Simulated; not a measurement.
Runs of the program on BaAs2Rh2. Symmetry: I4/mmm, No. 139, tetragonal system. Conventional cell: a = 4.061 Å, b = 4.061 Å, c = 13.060 Å, α = 90.00°, β = 90.00°, γ = 90.00°. Ba (site symmetry 4/mmm) is surrounded by 8 As at 3.44 Å and 8 Rh at 3.85 Å. Rh (site symmetry -4m2) has 4 As at 2.45 Å as nearest neighbours. As (site symmetry 4mm) has 4 Rh at 2.45 Å as nearest neighbours. The cell is a database's computed one.

```csv
level,gap on the mesh (eV),pressure (GPa),relaxed volume (Å³/atom)
RPBE+D3(BJ),-,0.0,16.25
PBEsol+D3(BJ),none,0.0,19.77
RPBE+D4,-,0.0,20.68
PBEsol+D4,none,0.0,(a)
```

Alike in all rows: task relaxation of cell and atoms; potentials or basis built-in PAW; no spin polarisation; cell relaxed; k mesh 9 × 9 × 9; cutoff (eV) 420; smearing fermi-dirac 0.05 eV.

Question: Fill in the values left out.

Answer: (a) 20.13.

Caveats: the plane-wave basis is chosen anew once the cell has moved, so the energies of steps on either side of that aren't comparable; the PAW data sets come from PBE, with cores solved anew for the run's functional, which leaves a small shift of forces and pressure; pairwise dispersion overbinds metals, which lowers pressure and volume (some runs); the volume moved by over 15 % (some runs).

A k mesh can miss the band edges, and the runs leave out spin-orbit coupling on As, Ba, Rh.

A gap of «none» marks a metal or a gap under the smearing width.

Runs at the PBE level aren't shown here.

Wall times with 5 atoms in the input: RPBE+D4 cell relaxation, 14 s; PBEsol+D3(BJ) cell relaxation, 22 s; PBEsol+D4 cell relaxation, 26 s; RPBE+D3(BJ) cell relaxation, 39 s. They ran on 2 threads of AMD EPYC 9R45 (Zen 5). Launch command: `dft run input.yaml --threads 2 --pin off --max-ram 5632MiB --backend cpu --events-out ev --progress --plain --runs-dir out`. This isn't a like-for-like benchmark. The hosts were shared, and the program was a development build.
